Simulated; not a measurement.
Runs of the program on LaCoO3. Symmetry: R-3c, No. 167, trigonal system. Conventional cell: a = 5.421 Å, b = 5.421 Å, c = 12.985 Å, α = 90.00°, β = 90.00°, γ = 120.00°. La (site symmetry 32) has 9 O at 2.43 to 2.69 Å as nearest neighbours. Co (site symmetry -3) is surrounded by 6 O at 1.92 Å. O (site symmetry 2) is surrounded by 2 Co at 1.92 Å.

```csv
task,level,cell,smearing,points for each segment of the path,gap on the mesh (eV),pressure (GPa),moment (μB),relaxed volume (Å³/atom),largest force (eV/Å)
relaxation of cell and atoms,PBE,relaxed,fermi-dirac 0.05 eV,-,none,0.0,1.16,11.32,-
band structure,LDA,as given,fermi-dirac 0.05 eV,10,none,-8.0,2.63,-,(a)
relaxation of cell and atoms,PBEsol,relaxed,fermi-dirac 0.05 eV,-,-,0.0,2.64,10.92,-
single point,PBE,as given,gaussian 0.015 eV,-,none,4.2,0.00,-,(b)
```

Alike in all rows: potentials or basis built-in PAW; spin collinear, ferromagnetic start; k mesh 6 × 6 × 6; cutoff (eV) 420.

Question: Estimate the missing entries.

Answer: (a) 0.01; (b) 0.19.

Caveats: semilocal functionals often make such compounds metallic where correlation or magnetic order opens a gap, which also shifts bond lengths (some runs); the plane-wave basis is chosen anew once the cell has moved, so the energies of steps on either side of that aren't comparable (some runs); the PAW data sets come from PBE, with cores solved anew for the run's functional, which leaves a small shift of forces and pressure (some runs); spin-orbit coupling is left out, which moves the levels of the heavy elements (some runs); the starting moments weren't kept (some runs).

A k mesh can miss the band edges, and the runs leave out spin-orbit coupling on La.

A gap of «none» marks a metal or a gap under the smearing width.

Wall-clock times with 10 atoms in the input: LDA band structure, 44 s; PBEsol cell relaxation, 84 s; PBE cell relaxation, 2.1 min; PBE single point, 7.3 min. They ran on 4 threads of Intel Xeon at 2.7 GHz. Launch command: `dft run input.yaml --threads 4 --pin off --max-ram 11264MiB --backend cpu --events-out ev --progress --plain --runs-dir out`. The times give a sense of scale, and aren't a controlled comparison. The hosts were shared, and the program was a development build.
